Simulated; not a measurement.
Crystal: MnI2.

```
I Mn
1.0
     4.16000    0.00000    0.00000
    -2.08000    3.60267    0.00000
     0.00000    0.00000    6.82000
I Mn
2 1
Direct
  0.66667 0.33333 0.75000
  0.33333 0.66667 0.25000
  0.00000 0.00000 0.00000
```

Base run:

```yaml
Program: an electronic-structure code
Functional: LDA
Potentials_or_basis: all-electron LAPW, scalar-relativistic
Cutoff: 190 eV (chosen from the basis error)
Basis_error_allowed: 0.002 eV/atom
k_mesh: 7 × 7 × 4
Occupations: fermi-dirac, width 0.05 eV
Spin: collinear spin, ferromagnetic start
Starting_moments: "[0.0, 0.0, 4.0] μB"
```

Its results: band gap on the k mesh 0.89 eV, indirect (least direct gap 1.03 eV); pressure -4.0 GPa; net moment 5.00 μB per cell; site moments I +0.13; Mn +4.53 μB; largest force 0.657 eV/Å.

Question: After a change of settings the same cell gave: band gap on the k mesh 1.18 eV, indirect (least direct gap 1.32 eV); pressure -0.5 GPa; net moment 5.00 μB per cell; site moments I +0.12; Mn +4.57 μB; largest force 0.383 eV/Å. Which change was it?
A. functional from LDA to PBE
B. functional from LDA to PBEsol
C. functional from LDA to r2SCAN

Answer: A.

PBE binds less tightly than LDA, so the same cell stands under more pressure.

Caveats: spin-orbit coupling is left out, which moves the levels of the heavy elements; the cell's inner coordinates are idealised or old, which leaves forces on the atoms; this functional lacks dispersion, which binds the layers, so the pressure and a relaxed spacing across them are unreliable (some runs).

Wall-clock times with 3 atoms in the input: LDA band structure, 20 s; PBE band structure, 21 s; PBEsol band structure, 22 s; r2SCAN band structure, 29 s. They ran on 4 threads of Arm Neoverse V1. Launch command: `dft run input.yaml --threads 4 --pin off --max-ram 12288MiB --backend cpu --events-out ev --progress --plain --runs-dir out`. This isn't a like-for-like benchmark. The hosts were shared, so the times are rough. The program was a development build.
